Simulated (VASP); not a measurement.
Runs of VASP 6.6.1 on SnSe. The cell holds a slab with vacuum, 4 atoms: a = 4.285 Å, b = 4.285 Å, c = 10.991 Å, α = 90.00°, β = 90.00°, γ = 90.00°. 

```csv
task,level,potentials or basis,cell,k mesh,cutoff (eV),mesh quality,gap on the mesh (eV),relaxed volume (Å³/atom)
single point,PBEsol,"VASP PAW PBE potentials, release 64 (Sn_d, Se)",as given,6 × 6 × 4,520,not flagged,1.46,-
relaxation of cell and atoms,RPBE,"VASP PAW PBE potentials, release 64 (Sn_d, Se)",relaxed,6 × 6 × 4,600,not flagged,(a),53.02
relaxation of cell and atoms,LDA,"VASP PAW LDA potentials, release 64 (Sn_d, Se)",relaxed,6 × 6 × 4,600,not flagged,1.45,(c)
relaxation of cell and atoms,PBEsol,"VASP PAW PBE potentials, release 64 (Sn_d, Se)",relaxed,6 × 6 × 4,300,not flagged,0.76,(b)
relaxation of cell and atoms,PBEsol,"VASP PAW PBE potentials, release 64 (Sn, Se)",relaxed,6 × 6 × 4,580,not flagged,1.48,49.28
relaxation of cell and atoms,PBEsol,"VASP PAW PBE potentials, release 64 (Sn_d, Se)",relaxed,6 × 6 × 4,600,not flagged,1.48,49.31
relaxation of cell and atoms,PBEsol,"VASP PAW PBE potentials, release 64 (Sn_d, Se)",relaxed,2 × 2 × 1,600,coarse,2.41,(d)
```

Alike in all rows: no spin polarisation; smearing gaussian 0.02 eV.

Question: Estimate the missing entries.

Answer: (a) 1.55; (b) 26.16; (c) 48.18; (d) 51.57.

Caveats: some runs use coarse meshes; spin-orbit coupling is left out, which moves the levels of the heavy elements; the PAW data sets were made with another functional, which shifts forces and pressure a little (some runs); the volume moved by over 15 % at a fixed basis, so the end points are rough (some runs).

A k mesh can miss the band edges, and the runs leave out spin-orbit coupling on Se, Sn.

The runs don't all hold the same shells in valence.

Runs at the PBE level aren't shown here.

Wall-clock times with 4 atoms in the input: PBEsol single point, 2.3 min; PBEsol cell relaxation (4 runs), 12 to 33 min each; RPBE cell relaxation, 30 min; LDA cell relaxation, 31 min. They ran on one MPI rank of Intel Xeon Platinum 8259CL (Skylake/Cascade Lake). Launch command: `mpirun -np 1 vasp_std > vasp.out`. This isn't a like-for-like benchmark. The hosts were shared, so the times are rough.
